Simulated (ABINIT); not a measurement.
AlAs:

```
As Al
1.0
     0.00000    2.83040    2.83040
     2.83040    0.00000    2.83040
     2.83040    2.83040    0.00000
As Al
1 1
Direct
  0.75000 0.75000 0.75000
  0.00000 0.00000 0.00000
```

Base run:

| Quantity | Value |
| --- | --- |
| Program | ABINIT 10.8.3 (patched build) |
| Functional | HLE16 |
| Potentials or basis | JTH PAW PBE v2.0 sp |
| Cutoff | 544 eV |
| k mesh | 8 × 8 × 8 |
| Occupations | fermi-dirac, width 0.05 eV |
| Spin | no spin polarisation |

Its results: band gap on the k mesh 2.30 eV, direct; pressure -11.9 GPa.

Problem. The run is repeated on the same cell with these changes: functional from HLE16 to revPBE. What comes out?

Solution. Band gap on the k mesh 1.49 eV, indirect (least direct gap 2.16 eV); pressure 3.8 GPa.

Caveats: this set keeps more shells in the core, which shifts pressures and gaps; the potentials were made for a functional far from this one (some runs); the potentials were made for another functional, which shifts forces and pressure (some runs); the PAW data sets were made with another functional, which shifts forces and pressure a little (some runs).

Wall-clock times with 2 atoms in the input: revPBE band structure, 26 s; HLE16 band structure, 38 s. They ran on one thread of Arm Neoverse V1. Launch command: `abinit run.abi > log 2>&1`. This isn't a like-for-like benchmark. The hosts were shared with other jobs.
